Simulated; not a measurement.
**Sc: the effect of target pressure**

Crystal: Sc.

```
Sc
1.0
     3.30900    0.00000    0.00000
    -1.65450    2.86568    0.00000
     0.00000    0.00000    5.27330
Sc
2
Direct
  0.66667 0.33333 0.75000
  0.33333 0.66667 0.25000
```

Alike in all runs:

| Quantity | Value |
| --- | --- |
| Program | unnamed code |
| Task | relaxation of cell and atoms |
| Functional | PBEsol |
| Potentials or basis | all-electron LAPW, scalar-relativistic |
| Basis error allowed | 0.001 eV/atom |
| k mesh | 9 × 9 × 5 |
| Occupations | fermi-dirac, width 0.05 eV |
| Spin | no spin polarisation |

Each run relaxes the cell or the atoms first.

```csv
target pressure,relaxed volume (Å³/atom)
0 GPa,23.67
5 GPa,21.92
10 GPa,?
20 GPa,18.59
30 GPa,17.10
```

**Question.** What does the run with target pressure 10 GPa give?

**Answer.** Relaxed volume 20.58 Å³/atom.

Worked out: In Murnaghan's law V^(-B') rises as a straight line in P. The other rows fit best with B' = 2.5, V0 = 23.66 Å³/atom and B0 = 60 GPa, which gives 20.59 Å³/atom at 10 GPa, against the run's 20.58.

Caveats: the volume moved by over 15 % (some runs).

Run times: 5 timed runs behind this (PBEsol cell relaxation; inputs of 2 atoms) took 12 to 17 s of wall time each (median 15 s), on one thread of Arm Neoverse V2. Launch command: `dft run input.yaml --threads 1 --pin off --max-ram 3072MiB --backend cpu --events-out ev --progress --plain --runs-dir out`. The hosts were shared, and the program was a development build.
